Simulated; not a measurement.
SiF4 (started from an entry of an open crystallographic database) was relaxed with 3 functionals in a plane-wave code, cell and atoms free, the symmetry of the start kept (meshes: PBE-D3(BJ) 6×6×6, r2SCAN+rVV10 6×6×6, PBE-D4 6×6×6). The values are computed, spin-unpolarised, and not measurements.

The PBE-D3(BJ) result:
```xyz
5
Lattice="-2.7543 2.7543 2.7543 2.7543 -2.7543 2.7543 2.7543 2.7543 -2.7543" Properties=species:S:1:pos:R:3 pbc="T T T"
Si    0.0000    0.0000    0.0000
F     0.9101    0.9101    0.9101
F    -1.8442    1.8442    1.8442
F     1.8442    1.8442   -1.8442
F     1.8442   -1.8442    1.8442
```

Space group I-43m (No. 217), cubic; a = 5.509 Å in the conventional setting, 16.72 Å³ an atom. Si is surrounded by 4 F at 1.58 Å; F is surrounded by 1 Si at 1.58 Å.

Question: Order the functionals by the relaxed volume, smallest first.
A. PBE-D4
B. r2SCAN+rVV10
C. PBE-D3(BJ)

Answer: B (14.40 Å³/atom), A (16.30 Å³/atom), C (16.72 Å³/atom).

Question: What lattice does r2SCAN+rVV10 give?

Answer: a = 5.242 Å; the volume differs by -13.8 % from PBE-D3(BJ)'s. Si has 4 F at 1.56 Å; F has 1 Si at 1.56 Å.

Question: How does the cell change with PBE-D4?

Answer: a = 5.462 Å; the volume differs by -2.5 % from PBE-D3(BJ)'s. Around Si lie 4 F at 1.58 Å; around F lie 1 Si at 1.58 Å.

Wall time of the runs with 5 atoms in the input: PBE band structure, 4 s; PBE-D4 relaxation, 8.5 s; PBE-D3(BJ) relaxation, 11 s; r2SCAN+rVV10 relaxation, 43 s. They ran on 2 threads of AMD EPYC 7R13 (Zen 3). This isn't a like-for-like benchmark. The hosts were shared with other jobs. The program was a development build.
